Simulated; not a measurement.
# Y2WO6: the cost of one run

Program: an electronic-structure code. Level of theory: DFT, PBE, plane-wave PAW, default files, scalar-relativistic, as far as a step names no other. These are calculated values, not measurements.

**1. The starting structure**

It takes space group P2_12_12_1 (No. 19, orthorhombic). Conventional cell: a = 5.224 Å, b = 9.060 Å, c = 9.908 Å, α = 90.00°, β = 90.00°, γ = 90.00°. Around Y (site symmetry 1) lie 6 O at 2.23 to 2.40 Å. Around Y (site symmetry 1) lie 7 O at 2.28 to 2.40 Å. W (site symmetry 1) has 6 O at 1.86 to 2.01 Å as nearest neighbours. O (site symmetry 1) has 1 W at 2.01 Å and 3 Y at 2.29 to 2.40 Å as nearest neighbours. Around O (site symmetry 1) lie 1 W at 1.96 Å and 2 Y at 2.28 to 2.40 Å. O (site symmetry 1) has 1 W at 1.94 Å and 2 Y at 2.23 to 2.24 Å as nearest neighbours. Around O (site symmetry 1) lie 1 W at 1.89 Å and 2 Y at 2.31 to 2.32 Å. Around O (site symmetry 1) lie 1 W at 1.86 Å and 2 Y at 2.29 to 2.30 Å. Only part of the 9 independent sites is listed.

Coordinates:

```cif
data_structure
_symmetry_space_group_name_H-M 'P2_12_12_1'
_symmetry_Int_Tables_number 19
_cell_length_a 5.2243
_cell_length_b 9.0600
_cell_length_c 9.9076
_cell_angle_alpha 90.000
_cell_angle_beta 90.000
_cell_angle_gamma 90.000
_cell_volume 468.94
loop_
_atom_site_label
_atom_site_type_symbol
_atom_site_symmetry_multiplicity
_atom_site_Wyckoff_symbol
_atom_site_fract_x
_atom_site_fract_y
_atom_site_fract_z
_atom_site_occupancy
Y1 Y 4 a 0.98069 0.60308 0.53438 1
Y2 Y 4 a 0.46231 0.78065 0.87135 1
W1 W 4 a 0.96114 0.99522 0.65255 1
O1 O 4 a 0.75321 0.08962 0.50583 1
O2 O 4 a 0.23199 0.11344 0.56804 1
O3 O 4 a 0.08379 0.84353 0.53083 1
O4 O 4 a 0.69317 0.86010 0.26372 1
O5 O 4 a 0.32484 0.04721 0.29728 1
O6 O 4 a 0.68174 0.86281 0.68066 1
```

**2. Gradients at the starting positions**

Contents of input.yaml:

```yaml
crystal:
  lattice:
    - [5.22427324, 0.0, 0.0]
    - [0.0, 9.05999609, 0.0]
    - [0.0, 0.0, 9.90758729]
  atoms:
    - { symbol: "Y", position: [0.98069318, 0.60308108, 0.5343809] }
    - { symbol: "Y", position: [0.48069318, 0.89691892, 0.4656191] }
    - { symbol: "Y", position: [0.01930682, 0.10308108, 0.9656191] }
    - { symbol: "Y", position: [0.51930682, 0.39691892, 0.0343809] }
    - { symbol: "Y", position: [0.4623102, 0.78065269, 0.87135061] }
    - { symbol: "Y", position: [0.9623102, 0.71934731, 0.12864939] }
    - { symbol: "Y", position: [0.0376898, 0.21934731, 0.37135061] }
    - { symbol: "Y", position: [0.5376898, 0.28065269, 0.62864939] }
    - { symbol: W, position: [0.961144, 0.9952229, 0.65254791] }
    - { symbol: W, position: [0.461144, 0.5047771, 0.34745209] }
    - { symbol: W, position: [0.038856, 0.4952229, 0.84745209] }
    - { symbol: W, position: [0.538856, 0.0047771, 0.15254791] }
    - { symbol: O, position: [0.75321066, 0.08962227, 0.50583333] }
    - { symbol: O, position: [0.25321066, 0.41037773, 0.49416667] }
    - { symbol: O, position: [0.24678934, 0.58962227, 0.99416667] }
    - { symbol: O, position: [0.74678934, 0.91037773, 0.00583333] }
    - { symbol: O, position: [0.23198549, 0.11344343, 0.56804482] }
    - { symbol: O, position: [0.73198549, 0.38655657, 0.43195518] }
    - { symbol: O, position: [0.76801451, 0.61344343, 0.93195518] }
    - { symbol: O, position: [0.26801451, 0.88655657, 0.06804482] }
    - { symbol: O, position: [0.08378935, 0.8435341, 0.53082683] }
    - { symbol: O, position: [0.58378935, 0.6564659, 0.46917317] }
    - { symbol: O, position: [0.91621065, 0.3435341, 0.96917317] }
    - { symbol: O, position: [0.41621065, 0.1564659, 0.03082683] }
    - { symbol: O, position: [0.69317, 0.86010179, 0.2637175] }
    - { symbol: O, position: [0.19317, 0.63989821, 0.7362825] }
    - { symbol: O, position: [0.30683, 0.36010179, 0.2362825] }
    - { symbol: O, position: [0.80683, 0.13989821, 0.7637175] }
    - { symbol: O, position: [0.32484407, 0.04720536, 0.29727677] }
    - { symbol: O, position: [0.82484407, 0.45279464, 0.70272323] }
    - { symbol: O, position: [0.6817385, 0.86280647, 0.68065662] }
    - { symbol: O, position: [0.17515593, 0.95279464, 0.79727677] }
    - { symbol: O, position: [0.8182615, 0.13719353, 0.18065662] }
    - { symbol: O, position: [0.3182615, 0.36280647, 0.81934338] }
    - { symbol: O, position: [0.1817385, 0.63719353, 0.31934338] }
    - { symbol: O, position: [0.67515593, 0.54720536, 0.20272323] }
kpoints:
  mp_grid: { grid: [4, 3, 2] }
scf:
  occupations: { method: fermi_dirac, width: 0.02 }
hamiltonian:
  xc: pbe
  pseudopotentials: { kind: paw }
output:
  forces: true
  stress: true
  populations: true
  efg: { quadrupole_moments_barn: { O: -0.02558 }, contact_densities: true }
```

On the command line:

```bash
$ dft run input.yaml --threads 1 --pin off --max-ram 3072MiB --backend cpu --events-out ev --progress --plain --runs-dir out
```

**Question.** How long does this run take on 1 thread of an x86-64 CPU, shared host, and how much memory does it need?

About 72 s, with a peak of 1.4 GiB.
